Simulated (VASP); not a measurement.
# Quasi-harmonic thermal expansion: primitive cell taken as the supercell

A displaced atom then moves along with its copies in all other cells, so the force constants between cells are lost.

Each of these inputs has this fault, where another one for the same material works. The last column compares the two results.

| Material | Functional | What happens |
|---|---|---|
| MgO, Fm-3m (no. 225) | PBE | linear expansion at 300 K 25.82 in place of 13.13 10⁻⁶/K; zero point expansion 1.352 in place of 1.235 % of volume |
| CdS, P6_3mc (no. 186) | LDA | linear expansion at 300 K 12.65 in place of 2.34 10⁻⁶/K; zero point expansion 0.507 in place of 0.397 % of volume |
| Si, Fd-3m (no. 227) | PBE | linear expansion at 300 K 6.041 in place of 1.646 10⁻⁶/K; zero point expansion 0.554 in place of 0.466 % of volume |

The input for MgO that works:

INCAR.step1:
```
PREC = Accurate
ENCUT = 600
EDIFF = 1E-7
ISMEAR = 0
SIGMA = 0.02
LREAL = F
LASPH = T
ALGO = Normal
NELM = 120
LWAVE = F
LCHARG = F
GGA = PE
KPAR = 8
ISIF = 2
```

INCAR.step7, as INCAR.step1 but for:
```
- ENCUT = 600
- KPAR = 8
+ ENCUT = 520
+ LPHON_DISPERSION = T
+ PHON_NWRITE = -2
+ KPAR = 2
+ IBRION = 6
+ NFREE = 2
+ POTIM = 0.015
+ NSW = 1
```

KPOINTS.step1:
```
k-points
0
Gamma
  12 12 12
```

KPOINTS.step7:
```
Automatic mesh
0
Gamma
  4 4 4
  0 0 0
```

QPOINTS:
```
q mesh
0
Gamma
  12 12 12
  0 0 0
```

POSCAR.step1:
```
MgO
 1.0000000000000000
    -0.0000000000000000    2.1009650091815830    2.1009650091815830
     2.1009650091815830    0.0000000000000000    2.1009650091815830
     2.1009650091815830    2.1009650091815830    0.0000000000000000
 Mg  O
   1   1
Direct
  0.0000000000000000  0.0000000000000000 -0.0000000000000000
  0.5000000000000000  0.5000000000000000  0.5000000000000000
```

POSCAR.step2:
```
MgO
 1.0000000000000000
    -0.0000000000000000    2.1153065112413993    2.1153065112413993
     2.1153065112413993    0.0000000000000000    2.1153065112413993
     2.1153065112413993    2.1153065112413993    0.0000000000000000
 Mg  O
   1   1
Direct
  0.0000000000000000  0.0000000000000000 -0.0000000000000000
  0.5000000000000000  0.5000000000000000  0.5000000000000000
```

POSCAR.step3:
```
MgO
 1.0000000000000000
    -0.0000000000000000    2.1294561393357663    2.1294561393357663
     2.1294561393357663    0.0000000000000000    2.1294561393357663
     2.1294561393357663    2.1294561393357663    0.0000000000000000
 Mg  O
   1   1
Direct
  0.0000000000000000  0.0000000000000000 -0.0000000000000000
  0.5000000000000000  0.5000000000000000  0.5000000000000000
```

POSCAR.step4:
```
MgO
 1.0000000000000000
    -0.0000000000000000    2.1434201851480128    2.1434201851480128
     2.1434201851480128    0.0000000000000000    2.1434201851480128
     2.1434201851480128    2.1434201851480128    0.0000000000000000
 Mg  O
   1   1
Direct
  0.0000000000000000  0.0000000000000000 -0.0000000000000000
  0.5000000000000000  0.5000000000000000  0.5000000000000000
```

POSCAR.step5:
```
MgO
 1.0000000000000000
    -0.0000000000000000    2.1572046166231700    2.1572046166231700
     2.1572046166231700    0.0000000000000000    2.1572046166231700
     2.1572046166231700    2.1572046166231700    0.0000000000000000
 Mg  O
   1   1
Direct
  0.0000000000000000  0.0000000000000000 -0.0000000000000000
  0.5000000000000000  0.5000000000000000  0.5000000000000000
```

POSCAR.step6:
```
MgO
 1.0000000000000000
    -0.0000000000000000    2.1708151004399401    2.1708151004399401
     2.1708151004399401    0.0000000000000000    2.1708151004399401
     2.1708151004399401    2.1708151004399401    0.0000000000000000
 Mg  O
   1   1
Direct
  0.0000000000000000  0.0000000000000000 -0.0000000000000000
  0.5000000000000000  0.5000000000000000  0.5000000000000000
```

POSCAR.step7:
```
MgO
 1.0000000000000000
     0.0000000000000000    4.2019300183631660    4.2019300183631660
     4.2019300183631660    0.0000000000000000    4.2019300183631660
     4.2019300183631660    4.2019300183631660    0.0000000000000000
 Mg  O
   8   8
Direct
  0.0000000000000000  0.0000000000000000 -0.0000000000000000
  0.0000000000000000  0.0000000000000000  0.4999999999999999
  0.0000000000000000  0.4999999999999999 -0.0000000000000000
 -0.0000000000000001  0.4999999999999998  0.5000000000000000
  0.4999999999999999  0.0000000000000000 -0.0000000000000000
  0.4999999999999998 -0.0000000000000001  0.5000000000000000
  0.4999999999999999  0.4999999999999999 -0.0000000000000000
  0.4999999999999999  0.4999999999999999  0.4999999999999999
  0.2500000000000000  0.2500000000000000  0.2500000000000000
  0.2500000000000000  0.2500000000000000  0.7500000000000000
  0.2500000000000000  0.7500000000000000  0.2500000000000000
  0.2500000000000002  0.7500000000000002  0.7499999999999998
  0.7500000000000000  0.2500000000000000  0.2500000000000000
  0.7500000000000002  0.2500000000000002  0.7499999999999998
  0.7500000000000000  0.7500000000000000  0.2500000000000000
  0.7500000000000000  0.7500000000000000  0.7500000000000000
```

POSCAR.step8:
```
MgO
 1.0000000000000000
     0.0000000000000000    4.2306130224827987    4.2306130224827987
     4.2306130224827987    0.0000000000000000    4.2306130224827987
     4.2306130224827987    4.2306130224827987    0.0000000000000000
 Mg  O
   8   8
Direct
  0.0000000000000000  0.0000000000000000 -0.0000000000000000
  0.0000000000000000  0.0000000000000000  0.4999999999999999
  0.0000000000000000  0.4999999999999999 -0.0000000000000000
  0.0000000000000000  0.5000000000000001  0.4999999999999999
  0.4999999999999999  0.0000000000000000 -0.0000000000000000
  0.5000000000000001  0.0000000000000000  0.4999999999999999
  0.4999999999999999  0.4999999999999999 -0.0000000000000000
  0.4999999999999999  0.4999999999999999  0.4999999999999999
  0.2500000000000000  0.2500000000000000  0.2500000000000000
  0.2500000000000003  0.2500000000000003  0.7499999999999998
  0.2500000000000001  0.7499999999999998  0.2499999999999999
  0.2500000000000004  0.7500000000000003  0.7499999999999996
  0.7499999999999998  0.2500000000000001  0.2499999999999999
  0.7500000000000003  0.2500000000000004  0.7499999999999996
  0.7499999999999998  0.7499999999999998  0.2500000000000002
  0.7500000000000000  0.7500000000000000  0.7499999999999999
```

POSCAR.step9:
```
MgO
 1.0000000000000000
     0.0000000000000000    4.2589122786715325    4.2589122786715325
     4.2589122786715325    0.0000000000000000    4.2589122786715325
     4.2589122786715325    4.2589122786715325    0.0000000000000000
 Mg  O
   8   8
Direct
  0.0000000000000000  0.0000000000000000 -0.0000000000000000
  0.0000000000000000  0.0000000000000000  0.4999999999999999
  0.0000000000000000  0.4999999999999999 -0.0000000000000000
 -0.0000000000000001  0.4999999999999998  0.5000000000000000
  0.4999999999999999  0.0000000000000000 -0.0000000000000000
  0.4999999999999998 -0.0000000000000001  0.5000000000000000
  0.4999999999999999  0.4999999999999999 -0.0000000000000000
  0.4999999999999999  0.4999999999999999  0.4999999999999999
  0.2500000000000000  0.2500000000000000  0.2500000000000000
  0.2500000000000000  0.2500000000000000  0.7500000000000000
  0.2500000000000000  0.7500000000000000  0.2500000000000000
  0.2500000000000002  0.7500000000000002  0.7499999999999998
  0.7500000000000000  0.2500000000000000  0.2500000000000000
  0.7500000000000002  0.2500000000000002  0.7499999999999998
  0.7500000000000000  0.7500000000000000  0.2500000000000000
  0.7500000000000000  0.7500000000000000  0.7500000000000000
```

POSCAR.step10:
```
MgO
 1.0000000000000000
     0.0000000000000000    4.2868403702960256    4.2868403702960256
     4.2868403702960256    0.0000000000000000    4.2868403702960256
     4.2868403702960256    4.2868403702960256    0.0000000000000000
 Mg  O
   8   8
Direct
  0.0000000000000000  0.0000000000000000 -0.0000000000000000
  0.0000000000000000  0.0000000000000000  0.4999999999999999
  0.0000000000000000  0.4999999999999999 -0.0000000000000000
  0.0000000000000000  0.5000000000000001  0.4999999999999999
  0.4999999999999999  0.0000000000000000 -0.0000000000000000
  0.5000000000000001  0.0000000000000000  0.4999999999999999
  0.4999999999999999  0.4999999999999999 -0.0000000000000000
  0.4999999999999999  0.4999999999999999  0.4999999999999999
  0.2500000000000000  0.2500000000000000  0.2500000000000000
  0.2500000000000001  0.2500000000000001  0.7500000000000000
  0.2500000000000002  0.7500000000000002  0.2499999999999999
  0.2500000000000001  0.7500000000000002  0.7500000000000000
  0.7500000000000002  0.2500000000000002  0.2499999999999999
  0.7500000000000002  0.2500000000000002  0.7499999999999999
  0.7500000000000000  0.7500000000000000  0.2500000000000001
  0.7500000000000000  0.7500000000000000  0.7500000000000000
```

POSCAR.step11:
```
MgO
 1.0000000000000000
     0.0000000000000000    4.3144092332463400    4.3144092332463400
     4.3144092332463400    0.0000000000000000    4.3144092332463400
     4.3144092332463400    4.3144092332463400    0.0000000000000000
 Mg  O
   8   8
Direct
  0.0000000000000000  0.0000000000000000 -0.0000000000000000
  0.0000000000000000  0.0000000000000000  0.4999999999999999
  0.0000000000000000  0.4999999999999999 -0.0000000000000000
  0.0000000000000000  0.5000000000000001  0.4999999999999999
  0.4999999999999999  0.0000000000000000 -0.0000000000000000
  0.5000000000000001  0.0000000000000000  0.4999999999999999
  0.4999999999999999  0.4999999999999999 -0.0000000000000000
  0.4999999999999999  0.4999999999999999  0.4999999999999999
  0.2500000000000000  0.2500000000000000  0.2500000000000000
  0.2500000000000001  0.2500000000000001  0.7500000000000000
  0.2500000000000002  0.7500000000000001  0.2499999999999999
  0.2499999999999998  0.7499999999999997  0.7500000000000002
  0.7500000000000001  0.2500000000000002  0.2499999999999999
  0.7499999999999997  0.2499999999999998  0.7500000000000002
  0.7500000000000000  0.7500000000000000  0.2500000000000001
  0.7500000000000000  0.7500000000000000  0.7500000000000000
```

1 further input file isn't shown.

Commands (each step's output is kept before the next begins):
```
cat potpaw_PBE.64/Mg/POTCAR potpaw_PBE.64/O/POTCAR > POTCAR
cp INCAR.step1 INCAR
cp KPOINTS.step1 KPOINTS
cp POSCAR.step1 POSCAR
mpirun -np 8 vasp_std > vasp.out
rm WAVECAR CHG
cp POSCAR.step2 POSCAR
mpirun -np 8 vasp_std > vasp.out
rm WAVECAR CHG
cp POSCAR.step3 POSCAR
mpirun -np 8 vasp_std > vasp.out
rm WAVECAR CHG
cp POSCAR.step4 POSCAR
mpirun -np 8 vasp_std > vasp.out
rm WAVECAR CHG
cp POSCAR.step5 POSCAR
mpirun -np 8 vasp_std > vasp.out
rm WAVECAR CHG
cp POSCAR.step6 POSCAR
mpirun -np 8 vasp_std > vasp.out
rm WAVECAR CHG
cp INCAR.step7 INCAR
cp KPOINTS.step7 KPOINTS
cp POSCAR.step7 POSCAR
mpirun -np 8 vasp_std > vasp.out
rm WAVECAR CHG
cp POSCAR.step8 POSCAR
mpirun -np 8 vasp_std > vasp.out
rm WAVECAR CHG
cp POSCAR.step9 POSCAR
mpirun -np 8 vasp_std > vasp.out
rm WAVECAR CHG
cp POSCAR.step10 POSCAR
mpirun -np 8 vasp_std > vasp.out
rm WAVECAR CHG
cp POSCAR.step11 POSCAR
mpirun -np 8 vasp_std > vasp.out
rm WAVECAR CHG
cp POSCAR.step12 POSCAR
mpirun -np 8 vasp_std > vasp.out
```

Supercell: 2 × 2 × 2 becomes 1 × 1 × 1.

Changes against the working input:
```
(KPOINTS.step7)
-  4 4 4
+  8 8 8
```

The working inputs serve as the yardstick here. Their own meshes and cutoffs needn't be converged.

Cost: 9 timed runs behind this (inputs of 2 to 4 atoms) took 25 s to 2 h of wall time each (median 3.3 min), on 8 MPI ranks of Intel Xeon 6975P-C (Granite Rapids). For example: PBE relaxation (2 runs, 2 atoms), 28 to 34 min each; LDA relaxation (4 atoms), 2 h. This isn't a like-for-like benchmark. The hosts were shared, so the times are rough.
